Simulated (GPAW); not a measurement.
Wanted: an ASE script for a GPAW 26.7.0 run.

| Property | Result |
| --- | --- |
| Task | single point |
| Functional | PBE |
| Potentials or basis | GPAW PAW data sets (gpaw-data 1.2.1) |
| Cutoff | 600 eV |
| Basis | pw |
| k mesh | 8 × 8 × 4 |
| Occupations | gaussian, width 0.029 eV |
| Spin | no spin polarisation |
| Maxiter | 150 |

The structure of HfTe2 lies in HfTe2.xyz:

```xyz
3
Lattice="3.9924001523 0.0000000000 0.0000000000 -1.9962000762 3.4575199540 0.0000000000 0.0000000000 0.0000000000 7.0323627100" Properties=species:S:1:pos:R:3 pbc="T T T"
Hf     0.0000000000      0.0000000000      0.0000000000
Te     1.9962000763      1.1525066512      5.2932548408
Te    -0.0000000002      2.3050133028      1.7391078692
```

The cell is a database's computed one.

These files were run (other wordings do the same):

run.py

```python
from ase.dft.bandgap import bandgap
from ase.io import read, write
from ase.units import GPa
from gpaw import GPAW, PW

atoms = read('HfTe2.xyz')

calc = GPAW(mode=PW(600),
            xc='PBE',
            kpts={'size': (8, 8, 4), 'gamma': True},
            occupations={'name': 'methfessel-paxton', 'order': 0, 'width': 0.028999999999999998},
            nbands=24,
            convergence={'density': 1e-05, 'energy': 1e-05},
            maxiter=150,
            txt='gpaw.txt')
atoms.calc = calc
energy = atoms.get_potential_energy()
forces = atoms.get_forces()
stress = atoms.get_stress()
calc.write('gs.gpw')
write('result.traj', atoms)
print(f'Energy: {energy:.6f} eV')
print('Forces (eV/A):')
print(forces.round(4))
print('Stress (GPa):', (stress / GPa).round(3))
print('Fermi level:', round(calc.get_fermi_level(), 4), 'eV')
print(f'Gap: {bandgap(calc)[0]:.4f} eV, direct: {bandgap(calc, direct=True)[0]:.4f} eV')
```

Potentials or basis: GPAW PAW data sets (gpaw-data 1.2.1), pw.

Command:

```console
$ OMP_NUM_THREADS=1 python run.py
```

It gave:

```json
{
  "Pressure": "0.5 GPa",
  "Largest force": "0.204 eV/Å",
  "Band gap on the k mesh": "none (metal or under the smearing width)"
}
```

Caveat: this functional lacks dispersion, which binds the layers, so the pressure and a relaxed spacing across them are unreliable.

Wall time 42 s on 1 thread of Intel(R) Xeon(R) Platinum 8175M CPU @ 2.50GHz (Skylake/Cascade Lake), with other jobs on the host, peak memory 0.23 GiB.
